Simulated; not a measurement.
Level of theory: DFT PBE, scalar-relativistic, plane waves, PAW, and for the lanthanide a 4f-in-core norm-conserving potential. All cells share a 660 eV cutoff and Γ-centred k meshes spaced at most about 0.3 Å⁻¹ (about 0.25 or finer for metals, 2π included). No spin polarisation.

Temperature and zero-point effects are left out.

Two forms of NdS2 were relaxed alike.

A.

```
CELL_PARAMETERS angstrom
0.00000 3.37187 3.37187
3.37187 0.00000 3.37187
3.37187 3.37187 0.00000
ATOMIC_POSITIONS crystal
Nd 0.00000 0.00000 0.00000
S 0.75000 0.75000 0.75000
S 0.25000 0.25000 0.25000
```

B.

```
CELL_PARAMETERS angstrom
3.97589 0.00000 0.00000
0.00000 3.97589 0.00000
0.00000 0.00000 8.22957
ATOMIC_POSITIONS crystal
Nd 0.00000 0.50000 0.27368
Nd 0.50000 0.00000 0.72632
S 0.00000 0.00000 0.00000
S 0.50000 0.50000 0.00000
S 0.00000 0.50000 0.63325
S 0.50000 0.00000 0.36675
```

Question: Which form is favoured at zero pressure, and by what margin per atom?

Answer: B is lower, by 261 meV/atom. A has the fluorite type, space group Fm-3m (No. 225), 25.6 Å³/atom and no gap on its mesh; B has space group P4/nmm (No. 129), 21.7 Å³/atom and no gap. Counting S atoms around Nd (those within 1.25 times the shortest such distance or 1.15 times the sum of covalent radii, 1.27 where that leaves under three), A has Nd 8 and B has Nd 9. The denser one is the lower, and pressure would at first widen the difference. In A, Nd has 8 S at 2.92 Å; around S lie 4 Nd at 2.92 Å and 6 S at 3.37 Å. In B, Nd is surrounded by 9 S at 2.91–3.00 Å; around S on a site of symmetry -4m2 lie 4 S at 2.81 Å and 4 Nd at 3.00 Å; S on a site of symmetry 4mm is surrounded by 5 Nd at 2.91–2.96 Å. Origin: A, invented; B, reached from a cell as deposited in COD. The lowest form computed isn't among them: it has space group P2_1/c (No. 14), 22.2 Å³/atom, is reached from a Materials Project cell and lies 74 meV/atom below the best shown.

In Fm-3m an odd number of valence electrons (the lanthanide is held trivalent, its 4f shell in the core) allows no gap without spin; another valence of the lanthanide, a larger cell or a magnetic state could open one. Cells relaxed within their symmetry can be saddle points. Some candidate types were left out of the draw beforehand, so a known form may be missing.

The lanthanide is trivalent by construction, without f bands, f moments or other valences.
